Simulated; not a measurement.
MgTe:

```
CELL_PARAMETERS angstrom
4.52000 0.00000 0.00000
-2.26000 3.91443 0.00000
0.00000 0.00000 7.33000
ATOMIC_POSITIONS crystal
Te 0.66667 0.33333 0.88500
Te 0.33333 0.66667 0.38500
Mg 0.66667 0.33333 0.50000
Mg 0.33333 0.66667 0.00000
```

```yaml
Program: an electronic-structure code
Task: relaxation of cell and atoms
Functional: RPBE
Potentials_or_basis: built-in PAW
Cutoff: "420 eV (not typed: the program's choice for these potentials)"
k_mesh: 7 × 7 × 4
Occupations: fermi-dirac, width 0.05 eV
Spin: no spin polarisation
```

At the start: volume 32.42 Å³/atom.

Q: How do energy, volume and symmetry change on relaxing?

A: It ends after 6 steps and the volume is 35.67 Å³/atom (+10.0 %); space group P6_3mc (No. 186, to 0.05 Å).

The path:
| step | energy change (eV) | largest force (eV/Å) | volume (Å³) |
| --- | --- | --- | --- |
| 1 | 0.0000 | 0.2378 | 129.69 |
| 2 | -0.1251 | 0.0468 | 148.63 |
| 3 | -0.1483 | 0.0034 | 143.56 |
| 4 | -0.1489 | 0.0071 | 142.73 |
| 5 | -0.1490 | 0.0012 | 142.69 |
| 6 | -0.1499 | 0.0012 | 142.69 |

Final structure:
```yaml
crystal:
  lattice:
    - [4.66118, 0.00000, 0.00000]
    - [-2.33059, 4.03670, 0.00000]
    - [0.00000, 0.00000, 7.58353]
  atoms:
    - { symbol: Te, position: [0.66667, 0.33333, 0.88078] }
    - { symbol: Te, position: [0.33333, 0.66667, 0.38078] }
    - { symbol: Mg, position: [0.66667, 0.33333, 0.50422] }
    - { symbol: Mg, position: [0.33333, 0.66667, 0.00422] }
```

Caveat: the plane-wave basis is chosen anew once the cell has moved, so the energies of steps on either side of that aren't comparable; the volume moved by +10 % from the deposited cell, more than functionals usually miss; the PAW data sets come from PBE, with cores solved anew for the run's functional, which leaves a small shift of forces and pressure.

Timing: a run of the RPBE cell relaxation behind this (4 atoms in its input) took 34 s on one thread of Intel Xeon at 2.3 GHz, with a peak memory of 0.43 GiB. Launch command: `dft run input.yaml --threads 1 --pin off --max-ram 3584MiB --backend cpu --events-out ev --progress --plain --runs-dir out`. The host was shared, and the program was a development build.
